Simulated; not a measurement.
This script for a G0W0 quasiparticle calculation of Si, space group Fd-3m with the program, Python API holds a mistake.

`si.cif`
```cif
data_Si
_cell_length_a 2.030833
_cell_length_b 2.030833
_cell_length_c 2.030833
_cell_angle_alpha 60.00000
_cell_angle_beta 60.00000
_cell_angle_gamma 60.00000
_symmetry_space_group_name_H-M 'P 1'
_symmetry_Int_Tables_number 1
loop_
_symmetry_equiv_pos_as_xyz
'x, y, z'
loop_
_atom_site_label
_atom_site_type_symbol
_atom_site_fract_x
_atom_site_fract_y
_atom_site_fract_z
Si1 Si    0.750000    0.750000    0.750000
Si2 Si    0.500000    0.500000    0.500000
```

`si_gw.py`
```python
"""One-shot GW for Si."""

import logging
import sys

import dft as az
from ase.io import read

logging.basicConfig(stream=sys.stdout, format="%(levelname)s %(message)s")
log = logging.getLogger("dft_job")
log.setLevel(logging.INFO)


def main() -> None:
    atoms = read("si.cif")
    xtal = az.Crystal.from_ase(atoms)

    job = (
        xtal.calculation()
        .functional(az.Functional.LDA)
        .basis(470)
        .kpoints(6)
        .scf(tolerance=1e-10, max_iterations=55)
        .occupations("fixed")
        .gw(empty_bands=60, screening_cutoff=120, quasiparticle_bands=("v3", "c1"))
    )
    events = []
    res = job.session().plan().execute(on_event=events.append, runs_dir="gw_run")
    gw = next(e["data"] for e in events if e["event"] == "gw_qp")
    top = gw["frontier_bands"]["highest_filled_band"]
    for qp in gw["qp"]:
        if qp["ik"] == 0:
            print("band", qp["band"], "shift", round(qp["e_qp_ev"] - qp["eps_ks_ev"], 3), "eV, Z =", round(qp["z"], 3))
    for key, label in (("eps_ks_ev", "Kohn-Sham"), ("e_qp_ev", "G0W0")):
        filled = max(qp[key] for qp in gw["qp"] if qp["band"] <= top)
        empty = min(qp[key] for qp in gw["qp"] if qp["band"] > top)
        log.info(f"{label} gap on the mesh: {empty - filled:.3f} eV")
    print("static dielectric eigenvalues (RPA, this mesh):", [round(e, 3) for e in gw["screening"][0]["eps_tensor_eigenvalues"]])


if __name__ == "__main__":
    main()
```

```console
$ python si_gw.py
RunWarning: iter 1: σ=0 fill of 4 bands saw a band overlap (occupied 51.7706 eV > unoccupied 49.0764 eV) — on an unconverged iterate often a transient of an unconverged empty band; one that stands at the close is told there (band_overlap_at_count); if the run fails to converge, the spectrum is likely genuinely metallic at σ=0 — use a smearing of finite width or the tetrahedron method (which not every kind of run takes: see the entry of scf.occupations.method in the input reference), with at least one empty band (raise scf.n_extra_bands, or leave it out; where the count is already the smallest k-point's plane-wave count, raise basis.ecutwfc first)
RunWarning: the bands overlap at the fill by count (4 filled at each k-point of a channel): the highest filled level, 53.170795 eV at k-index 0, stands 3.2130 eV over the lowest empty one, 49.957789 eV at k-index 9, so that a fill of the lowest levels lies lower and no gap is reported. A metal, or a carrier in a host's bands, wants a smearing of finite width or the tetrahedron method (`scf.occupations.method`). A defect's level that its images broaden is meant whole, and this fill is then the right one; a shifted mesh or single k-points narrow the overlap
RunWarning: the bands of the NSCF analysis pass on 16 k-points overlap at the fill by count (4 filled at each k-point of a channel): the highest filled level, 53.170795 eV at k-index 0, stands 3.2130 eV over the lowest empty one, 49.957789 eV at k-index 9, so that a fill of the lowest levels lies lower and no gap is reported. A metal, or a carrier in a host's bands, wants a smearing of finite width or the tetrahedron method (`scf.occupations.method`). A defect's level that its images broaden is meant whole, and this fill is then the right one; a shifted mesh or single k-points narrow the overlap
RunWarning: gw: not made: G₀W₀ refused: G₀W₀ cannot use this state: at this run's density its bands do not stand apart. Band 4 (counted from 1, as in the quasiparticle table) reaches 53.170795 eV at k = (0.000000, 0.000000, 0.000000) and band 5 falls to 49.957789 eV at k = (0.000000, 0.333333, 0.333333), in fractional coordinates: -3.213e0 eV apart, where more than 1.000e-3 eV is needed. The screening sums transitions from filled to empty bands and has no term for a Fermi surface, so no key of gw lifts this. A denser mesh makes another density, at which a crystal with a gap may show it; for a crystal without one, drop the gw: block. The run goes on to what it still can, and will not end as completed
Traceback (most recent call last):
  File "si_gw.py", line 42, in <module>
    main()
    ~~~~^^
  File "si_gw.py", line 28, in main
    res = job.session().plan().execute(on_event=events.append, runs_dir="gw_run")
dft.StepError: G₀W₀ refused: G₀W₀ cannot use this state: at this run's density its bands do not stand apart. Band 4 (counted from 1, as in the quasiparticle table) reaches 53.170795 eV at k = (0.000000, 0.000000, 0.000000) and band 5 falls to 49.957789 eV at k = (0.000000, 0.333333, 0.333333), in fractional coordinates: -3.213e0 eV apart, where more than 1.000e-3 eV is needed. The screening sums transitions from filled to empty bands and has no term for a Fermi surface, so no key of gw lifts this. A denser mesh makes another density, at which a crystal with a gap may show it; for a crystal without one, drop the gw: block
$ echo $?
1
```
(Warnings from the package without file and line.)

What is wrong, and how is it mended?

The fault: the cell is far too small. The change:

```diff
--- before
+++ after
@@ -21,3 +21,3 @@
         .basis(470)
-        .kpoints(6)
+        .kpoints(4)
         .scf(tolerance=1e-10, max_iterations=55)
--- si.cif
+++ si.cif
@@ -2,3 +2,3 @@
-_cell_length_a 2.030833
-_cell_length_b 2.030833
-_cell_length_c 2.030833
+_cell_length_a 3.837553
+_cell_length_b 3.837553
+_cell_length_c 3.837553
```

With that change:

```console
$ python si_gw.py
band 2 shift -0.144 eV, Z = 0.767
band 3 shift -0.144 eV, Z = 0.767
band 4 shift -0.144 eV, Z = 0.767
band 5 shift 0.445 eV, Z = 0.768
INFO Kohn-Sham gap on the mesh: 0.572 eV
INFO G0W0 gap on the mesh: 1.017 eV
static dielectric eigenvalues (RPA, this mesh): [23.958, 23.958, 23.958]
```

What to keep in mind:
- Energy and stress may still move on a finer k-point mesh.
- Of the deposited cell: the entry's cell lengths or inner coordinates differ somewhat from later room-temperature determinations.
- Mesh, empty bands and screening cutoff are small, so the quasiparticle gap isn't converged, and it is read on the mesh points alone. Spin-orbit coupling is left out, which matters for heavy elements.
- By the engine's processor time: 4.5 s on 1 thread of Intel(R) Xeon(R) Processor @ 2.30GHz, on a shared host, peak memory 0.55 GiB.
